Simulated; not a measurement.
# Does this entry for SrWO4 lie near equilibrium?

The cell is an entry of the Crystallography Open Database (COD; perhaps a calculated or model structure) (listed for 0.2 GPa), taken as it stands.

```cif
data_SrWO4
_symmetry_space_group_name_H-M 'I4_1/a:1'
_symmetry_Int_Tables_number 88
_cell_length_a 5.3910
_cell_length_b 5.3910
_cell_length_c 11.8930
_cell_angle_alpha 90.000
_cell_angle_beta 90.000
_cell_angle_gamma 90.000
loop_
_atom_site_label
_atom_site_type_symbol
_atom_site_symmetry_multiplicity
_atom_site_Wyckoff_symbol
_atom_site_fract_x
_atom_site_fract_y
_atom_site_fract_z
Sr Sr 4 a 0.0000 0.5000 0.2500
W W 4 b 0.5000 0.0000 0.2500
O O 16 f 0.7497 0.8425 0.1671
```

One atom of each set is listed; the run and its k-mesh use a cell of 12 atoms with edges of 7.06, 7.06, 7.06 Å.

Method: Kohn–Sham DFT, PBE, plane waves and PAW, scalar-relativistic, 420 eV cutoff, Γ-centred 5×5×5 k-points, Fermi–Dirac smearing 0.02 eV.

Q: Do the atoms and the cell lie near the calculated equilibrium?

A: No. The largest force is 3.1 eV/Å, on atom 5 (O: 1 W at 1.87 Å; also 2 Sr at 2.49–2.55 Å, 1 W at 3.03 Å), and the pressure is -7.1 GPa. Such values can come from imprecise or misplaced coordinates, missing atoms or a wrong setting of the space group; the run alone doesn't tell which, and gradients calculated on this entry can't be taken for those of the compound at ambient conditions.

The run behind this (12 atoms in its input) needed 20 s of wall time on one thread of Arm Neoverse V2. Launch command: `dft run input.yaml --threads 1 --pin off --max-ram 2560MiB --backend cpu --events-out ev --progress --plain --runs-dir out`. The host was shared with other jobs. The program was a development build.
